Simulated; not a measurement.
**Ti on a Mo site in MoSe2**

What does a Ti on a Mo site cost in MoSe2, and how do its neighbours move? It is set in a cell of 39 host atoms.

Computed with an electronic-structure code (DFT PBE, scalar-relativistic, plane waves, PAW, unless a step's input says otherwise).

4 further runs of the same task are left out: 1 that didn't finish, 3 set aside as unsound or not needed.

## Step 1: The starting structure

It takes space group R3m (No. 160, trigonal). The conventional cell has a = 3.321 Å, b = 3.321 Å, c = 22.487 Å, α = 90.00°, β = 90.00°, γ = 120.00°. Around Mo (site symmetry 3m) lie 6 Se at 2.54 Å. Se (site symmetry 3m) has 3 Mo at 2.54 Å in its first shell of neighbours.

Coordinates:

```cif
data_structure
_symmetry_space_group_name_H-M 'R3m:H'
_symmetry_Int_Tables_number 160
_cell_length_a 3.3210
_cell_length_b 3.3210
_cell_length_c 22.4873
_cell_angle_alpha 90.000
_cell_angle_beta 90.000
_cell_angle_gamma 120.000
_cell_volume 214.78
loop_
_atom_site_label
_atom_site_type_symbol
_atom_site_symmetry_multiplicity
_atom_site_Wyckoff_symbol
_atom_site_fract_x
_atom_site_fract_y
_atom_site_fract_z
_atom_site_occupancy
Mo1 Mo 3 a 0.00000 0.00000 0.33322 1
Se1 Se 3 a 0.33333 0.66667 0.25902 1
Se2 Se 3 a 0.66667 0.33333 0.07409 1
```

It goes back to an entry of the Materials Project, which need not be the stable form.

This cell was relaxed beforehand with the same method: volume 23.86 Å³/atom, gap on the mesh 1.44 eV.

E(σ→0) = -206651.0308 eV for 39 atoms, gap 1.72 eV on its own mesh.

## Step 2: The defect cell

The atom at (0.898, 0.744, 0.359) of the supercell is replaced. The other atoms start on their ideal sites. Its neighbours are 6 Se at 2.54 Å.

## Step 3: Relaxation at the host's cell

The input, input.yaml:

```yaml
crystal:
  lattice:
    - [4.9814417597, -4.7933945682, 7.495753976]
    - [1.6604805866, 6.7107523955, 7.495753976]
    - [-6.6419223463, -1.9173578273, 7.495753976]
  atoms:
    - { symbol: Ti, position: [0.8975485489, 0.743702395, 0.3590870104], spin: 2.0 }
    - { symbol: Mo, position: [0.6667793181, 0.6667793181, 0.6667793181] }
    - { symbol: Mo, position: [0.1283177796, 0.8206254719, 0.0513947027] }
    - { symbol: Mo, position: [0.5898562412, 0.9744716258, 0.4360100873] }
    - { symbol: Mo, position: [0.8206254719, 0.0513947027, 0.1283177796] }
    - { symbol: Mo, position: [0.2821639335, 0.2052408566, 0.5129331643] }
    - { symbol: Mo, position: [0.9744716258, 0.4360100873, 0.5898562412] }
    - { symbol: Mo, position: [0.3590870104, 0.8975485489, 0.743702395] }
    - { symbol: Mo, position: [0.0513947027, 0.1283177796, 0.8206254719] }
    - { symbol: Mo, position: [0.5129331643, 0.2821639335, 0.2052408566] }
    - { symbol: Mo, position: [0.743702395, 0.3590870104, 0.8975485489] }
    - { symbol: Mo, position: [0.2052408566, 0.5129331643, 0.2821639335] }
    - { symbol: Mo, position: [0.4360100873, 0.5898562412, 0.9744716258] }
    - { symbol: Se, position: [0.6384166132, 0.4845704593, 0.0999550747] }
    - { symbol: Se, position: [0.4076473824, 0.4076473824, 0.4076473824] }
    - { symbol: Se, position: [0.8691858439, 0.5614935362, 0.792262767] }
    - { symbol: Se, position: [0.3307243055, 0.7153396901, 0.1768781516] }
    - { symbol: Se, position: [0.5614935362, 0.792262767, 0.8691858439] }
    - { symbol: Se, position: [0.0230319978, 0.9461089209, 0.2538012286] }
    - { symbol: Se, position: [0.7153396901, 0.1768781516, 0.3307243055] }
    - { symbol: Se, position: [0.0999550747, 0.6384166132, 0.4845704593] }
    - { symbol: Se, position: [0.792262767, 0.8691858439, 0.5614935362] }
    - { symbol: Se, position: [0.2538012286, 0.0230319978, 0.9461089209] }
    - { symbol: Se, position: [0.4845704593, 0.0999550747, 0.6384166132] }
    - { symbol: Se, position: [0.9461089209, 0.2538012286, 0.0230319978] }
    - { symbol: Se, position: [0.1768781516, 0.3307243055, 0.7153396901] }
    - { symbol: Se, position: [0.4900095303, 0.3361633764, 0.9515479918] }
    - { symbol: Se, position: [0.2592402995, 0.2592402995, 0.2592402995] }
    - { symbol: Se, position: [0.720778761, 0.4130864533, 0.6438556841] }
    - { symbol: Se, position: [0.1823172226, 0.5669326072, 0.0284710687] }
    - { symbol: Se, position: [0.4130864533, 0.6438556841, 0.720778761] }
    - { symbol: Se, position: [0.8746249149, 0.797701838, 0.1053941457] }
    - { symbol: Se, position: [0.5669326072, 0.0284710687, 0.1823172226] }
    - { symbol: Se, position: [0.9515479918, 0.4900095303, 0.3361633764] }
    - { symbol: Se, position: [0.6438556841, 0.720778761, 0.4130864533] }
    - { symbol: Se, position: [0.1053941457, 0.8746249149, 0.797701838] }
    - { symbol: Se, position: [0.3361633764, 0.9515479918, 0.4900095303] }
    - { symbol: Se, position: [0.797701838, 0.1053941457, 0.8746249149] }
    - { symbol: Se, position: [0.0284710687, 0.1823172226, 0.5669326072] }
  host:
    lattice:
      - [1.6604805866, 0.9586789136, 7.495753976]
      - [-1.6604805866, 0.9586789136, 7.495753976]
      - [0.0, -1.9173578273, 7.495753976]
    atoms:
      - { symbol: Mo, position: [0.6667793181, 0.6667793181, 0.6667793181] }
      - { symbol: Se, position: [0.4076473824, 0.4076473824, 0.4076473824] }
      - { symbol: Se, position: [0.2592402995, 0.2592402995, 0.2592402995] }
basis:
  ecutwfc: 420
  xc_grid: 2
kpoints:
  mp_grid: { grid: [2, 2, 2], shift: [0.5, 0.5, 0.5] }
hamiltonian:
  xc: pbe
scf:
  occupations: { method: gaussian, width: 0.01 }
output:
  forces: true
  stress: false
  eigenvalues: true
  populations: true
  charged_corrections: { defect_position: [0.89754855, 0.7437024, 0.35908701] }
  write_density: true
  write_potential: true
  elf: true
  volumetric_format: npy
magnetization:
  spin_polarized: true
relax:
  adjacent_minimum: "off"
  f_tol: 0.025
  max_steps: 45
```

Started as:

```
$ dft run input.yaml --threads 4 --pin off --max-ram 10240MiB --backend cpu --events-out ev --progress --plain --runs-dir out
```

Output, shortened:

```text
Warning: RAYON_NUM_THREADS=4 ignored (pool sized by the plan → 4); use --threads N
[...]
Pseudopotentials: kind: paw
Pseudopotential: Ti, paw, valence charge 12, recommended cutoff 420 eV (normal), Ti.paw
Pseudopotential: Mo, paw, valence charge 14, recommended cutoff 420 eV (normal), Mo.paw
Pseudopotential: Se, paw, valence charge 16, recommended cutoff 420 eV (normal), Se.paw
Functional definition: PBE
[...]
Crystal: 39 atoms, lattice volume = 930.715 Å³
Basis set: ecut = 420 eV, 18133 PW (Γ), exchange–correlation on 144×144×144 points (8 copies of the dense FFT grid, shifted against one another)
Bands: 359, of which v1, the nominal top of the filled ones, is band 298 counted from 1 (297 counted from 0)
[...]
relax step   1: F+E_penalty+E_count = -204194.76743284 eV  Δ(F+E_penalty+E_count) = +0.000e0 eV  max|allowed force component| = 3.971e-1 eV/Å  Δτ_max = 0.0000 Å  (22 SCF iters, dr2 threshold 1.56e-5 eV, accepted)
[...]
relax step   3: F+E_penalty+E_count = -204194.83279177 eV  Δ(F+E_penalty+E_count) = -6.536e-2 eV  max|allowed force component| = 3.946e-2 eV/Å  Δτ_max = 0.0479 Å  (16 SCF iters, accepted)
[...]
relax step   4: F+E_penalty+E_count = -204194.83360739 eV  Δ(F+E_penalty+E_count) = -8.156e-4 eV  max|allowed force component| = 1.189e-2 eV/Å  Δτ_max = 0.0046 Å  (12 SCF iters, accepted)
SCF converged after 12 iterations
Magnetization: 2.0000 μB (299.0000 up, 297.0000 down)
Absolute magnetization: 2.2068 μB (∫|ρ↑−ρ↓|, with the PAW one-centre terms)
Spin contamination: 0.0089 ħ² per cell (⟨S²⟩ above its minimum at these occupations)
```

(Continued in part 2 of 4.)

Cost: 4 of the runs behind this (inputs of 3 to 39 atoms) needed 30 s to 12 min of wall time each, on 4 threads of Arm Neoverse V2 or Intel Xeon at 2.5 GHz (Skylake/Cascade Lake). Of these: PBE single point, 51 s; PBE relaxation (2 runs), 3.7 to 12 min each. Each time covers all that its run computed. The machines were shared with other jobs. The program was a development build.
